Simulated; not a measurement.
Set up this calculation, as the native input.

```
Task                : single point
Functional          : PBEsol
Potentials or basis : built-in PAW
Cutoff              : 420 eV (not typed: the program's choice for these potentials)
k mesh              : 7 × 7 × 7
Occupations         : fermi-dirac, width 0.05 eV
Spin                : no spin polarisation
```

NbRu3:

```
CELL_PARAMETERS angstrom
3.88511 0.00000 0.00000
0.00000 3.88511 0.00000
0.00000 0.00000 3.88511
ATOMIC_POSITIONS crystal
Ru 0.49800 0.99924 0.49832
Ru 0.50526 0.50750 0.98944
Ru 0.99409 0.49749 0.48951
Nb 0.00130 0.97752 0.99696
```

The cell comes from a database or a generator and needn't be the stable form of this composition.

The cell isn't the ideal one: atoms moved at random, drawn with an rms of 0.05 Å.

The input as run:

input.yaml

```yaml
crystal:
  lattice:
    - [3.88511099, 0.0, 0.0]
    - [0.0, 3.88511099, 0.0]
    - [0.0, 0.0, 3.88511099]
  atoms:
    - { symbol: Ru, position: [0.497998, -0.000765, 0.498319] }
    - { symbol: Ru, position: [0.505264, 0.507505, -0.010557] }
    - { symbol: Ru, position: [-0.005908, 0.497487, 0.489513] }
    - { symbol: Nb, position: [0.001305, -0.022478, -0.003036] }
hamiltonian:
  xc: pbesol
  pseudopotentials: { kind: paw }
kpoints:
  mp_grid: { grid: [7, 7, 7] }
scf:
  occupations: { method: fermi_dirac, width: 0.05 }
output:
  forces: true
  stress: true
  eigenvalues: true
```

Potentials or basis: built-in PAW.

Launch:

```sh
$ dft run input.yaml --threads 2 --pin off --max-ram 5632MiB --backend cpu --events-out ev --progress --plain --runs-dir out
```

Results of the run:

The pressure is -6.6 GPa. The largest force is 0.727 eV/Å and the band gap on the k mesh is none (metal or under the smearing width).

Caveat: the PAW data sets come from PBE, with cores solved anew for the run's functional, which leaves a small shift of forces and pressure.

Run time: 19 s on 2 threads of AMD EPYC 7R43 64-Core Processor (Zen 3) (shared host), peak memory 0.56 GiB.
